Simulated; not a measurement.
# AlPt3: further runs on the relaxed cell

One table from this session's results is given with a row withheld; the runs are named, their logs left out.

Program: an electronic-structure code. Level of theory: DFT PBE, scalar-relativistic, plane waves, PAW. These are calculated values, not measurements.

**Starting point**

Symmetry: P4/mbm, No. 127, tetragonal system. Conventional cell: a = 5.512 Å, b = 5.512 Å, c = 7.945 Å, α = 90.00°, β = 90.00°, γ = 90.00°. Al (site symmetry 2mm) has 10 Pt at 2.56 to 2.81 Å as nearest neighbours. Pt (site symmetry m2m) has 4 Al at 2.62 to 2.81 Å and 8 Pt at 2.76 to 2.81 Å as nearest neighbours. Around Pt (site symmetry 4) lie 4 Al at 2.76 Å and 8 Pt at 2.80 to 2.81 Å. Pt (site symmetry m2m) is surrounded by 2 Al at 2.56 Å and 8 Pt at 2.80 to 2.83 Å.

As a file:

```
Al Pt
1.0
     5.51219    0.00000    0.00000
     0.00000    5.51219    0.00000
     0.00000    0.00000    7.94495
Al Pt
4 12
Direct
  0.50000 0.00000 0.23757
  0.00000 0.50000 0.76243
  0.00000 0.50000 0.23757
  0.50000 0.00000 0.76243
  0.23350 0.73350 0.00000
  0.00000 0.00000 0.25365
  0.69093 0.19093 0.50000
  0.19093 0.30907 0.50000
  0.76650 0.26650 0.00000
  0.80907 0.69093 0.50000
  0.30907 0.80907 0.50000
  0.73350 0.76650 0.00000
  0.50000 0.50000 0.25365
  0.00000 0.00000 0.74635
  0.26650 0.23350 0.00000
  0.50000 0.50000 0.74635
```

It goes back to an entry of the Materials Project, which need not be the stable form.

It is the result of an earlier relaxation at this level (volume 15.09 Å³/atom; gap on the mesh: none (metal)).

The first run:

input.yaml

```yaml
crystal:
  lattice:
    - [5.5121922472, 0.0, 0.0]
    - [0.0, 5.5121922472, 0.0]
    - [0.0, 0.0, 7.9449540492]
  atoms:
    - { symbol: Al, position: [0.5, 0.0, 0.2375690458] }
    - { symbol: Al, position: [0.0, 0.5, 0.7624309542] }
    - { symbol: Al, position: [0.0, 0.5, 0.2375690458] }
    - { symbol: Al, position: [0.5, 0.0, 0.7624309542] }
    - { symbol: Pt, position: [0.2334975429, 0.7334975429, 0.0] }
    - { symbol: Pt, position: [0.0, 0.0, 0.2536474339] }
    - { symbol: Pt, position: [0.6909345794, 0.1909345794, 0.5] }
    - { symbol: Pt, position: [0.1909345794, 0.3090654206, 0.5] }
    - { symbol: Pt, position: [0.7665024571, 0.2665024571, 0.0] }
    - { symbol: Pt, position: [0.8090654206, 0.6909345794, 0.5] }
    - { symbol: Pt, position: [0.3090654206, 0.8090654206, 0.5] }
    - { symbol: Pt, position: [0.7334975429, 0.7665024571, 0.0] }
    - { symbol: Pt, position: [0.5, 0.5, 0.2536474339] }
    - { symbol: Pt, position: [0.0, 0.0, 0.7463525661] }
    - { symbol: Pt, position: [0.2665024571, 0.2334975429, 0.0] }
    - { symbol: Pt, position: [0.5, 0.5, 0.7463525661] }
basis:
  ecutwfc: 420
kpoints:
  mp_grid: { grid: [8, 8, 6] }
hamiltonian:
  xc: pbesol
scf:
  occupations: { method: gaussian, width: 0.1 }
output:
  forces: true
  stress: true
  eigenvalues: true
relax:
  adjacent_minimum: "off"
  f_tol: 0.005
  max_steps: 50
  cell: { stress_tol: 0.05 }
```

Started as:

```
> dft run input.yaml --threads 4 --pin off --max-ram 10240MiB --backend cpu --events-out ev --progress --plain --runs-dir out
```

Among the steps run: The cell under PBEsol; Relaxing with PBE+D3(BJ); The cell under LDA.

One of the session's tables, all rows but one given; the rest of the session is left out.

It belongs to the step «One structure, several functionals». 

| functional | a (Å) | b (Å) | c (Å) | volume (Å³/atom) |
| --- | --- | --- | --- | --- |
| PBE | 5.512 | 5.512 | 7.945 | 15.09 |
| PBEsol | 5.447 | 5.447 | 7.853 | 14.56 |
| PBE+D3(BJ) | ? | ? | ? | ? |
| LDA | 5.412 | 5.412 | 7.801 | 14.28 |

**Question.** Estimate the row for PBE+D3(BJ).

As computed: a (Å): 5.451; b (Å): 5.451; c (Å): 7.865; volume (Å³/atom): 14.60. In the column «a (Å)» it lies between PBEsol (5.447) and PBE (5.512).

Wall times with 16 atoms in the input, where recorded: PBE cell relaxation, 3.3 min; PBE+D3(BJ) cell relaxation, 3.3 min; PBEsol cell relaxation, 3.5 min; LDA cell relaxation, 3.5 min. They ran on 4 threads of Arm Neoverse V1. The times give a sense of scale, and aren't a controlled comparison. The hosts were shared with other jobs. The program was a development build.
